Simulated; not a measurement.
## Debugging a calculation of Al$_{3}$GaN$_{4}$

Someone meant to compute Al$_{3}$GaN$_{4}$ with PBE, plane waves and PAW and wrote this input.

```yaml
crystal:
  lattice:
    - [4.40143853, 0.0, 0.0]
    - [0.0, 4.40143853, 0.0]
    - [0.0, 0.0, 4.40143853]
  atoms:
    - { symbol: Al, position: [0.5, 0.5, 0.0] }
    - { symbol: Al, position: [0.5, 0.0, 0.5] }
    - { symbol: Al, position: [0.0, 0.5, 0.5] }
    - { symbol: Ga, position: [0.0, 0.0, 0.0] }
    - { symbol: "N", position: [0.74416343, 0.74416343, 0.25583657] }
    - { symbol: "N", position: [0.74416343, 0.25583657, 0.74416343] }
    - { symbol: "N", position: [0.25583657, 0.74416343, 0.74416343] }
    - { symbol: "N", position: [0.25583657, 0.25583657, 0.25583657] }
basis:
  ecutwfc: 420
kpoints:
  mp_grid: { grid: [6, 6, 6] }
hamiltonian:
  xc: scan2
scf:
  occupations: { method: gaussian, width: 0.02 }
output:
  forces: true
  stress: true
  eigenvalues: true
```

Command:

```bash
dft run input.yaml --threads 2 --pin off --max-ram 5120MiB --backend cpu --events-out ev --progress --plain --runs-dir out
```

The program printed:

```text
Error: YAML parse error: error: line 20 column 7: hamiltonian.xc: unknown variant `scan2`, expected one of `lda`, `lda-pw`, `pw92`, `pbe`, `pbesol`, `rpbe`, `revpbe`, `blyp`, `pbe0`, `revpbe0`, `b3lyp`, `b3lyp5`, `hse06`, `wpbeh`, `hiss`, `lc_wpbe`, `cam_b3lyp`, `hf`, `r2scan`, `r2scanh`, `r2scan0`, `r2scan50`
  --> <input>:20:7
   |
18 |   mp_grid: { grid: [6, 6, 6] }
19 | hamiltonian:
20 |   xc: scan2
   |       ^ hamiltonian.xc: unknown variant `scan2`, expected one of `lda`, `lda-pw`, `pw92`, `pbe`, `pbesol`, `rpbe`, `revpbe`, `blyp`, `pbe0`, `revpbe0`, `b3lyp`, `b3lyp5`, `hse06`, `wpbeh`, `hiss`, `lc_wpbe`, `cam_b3lyp`, `hf`, `r2scan`, `r2scanh`, `r2scan0`, `r2scan50`
21 | scf:
22 |   occupations: { method: gaussian, width: 0.02 }
   |
```

Problem. What is wrong, and how is it cured?

Solution. The fault is a functional's name that the program doesn't know. The name isn't in the program's list. The cure is a listed name.

Mended input, as a difference:

```diff
 hamiltonian:
-  xc: scan2
+  xc: pbe
```

With the mended input the run converges and gives a largest force of 0.022 eV/Å, a gap on the mesh of 3.46 eV.

The mended run took 6 s on 2 threads of Intel(R) Xeon(R) Processor @ 2.50GHz (Skylake/Cascade Lake), with other jobs on the host, peak memory 0.37 GiB.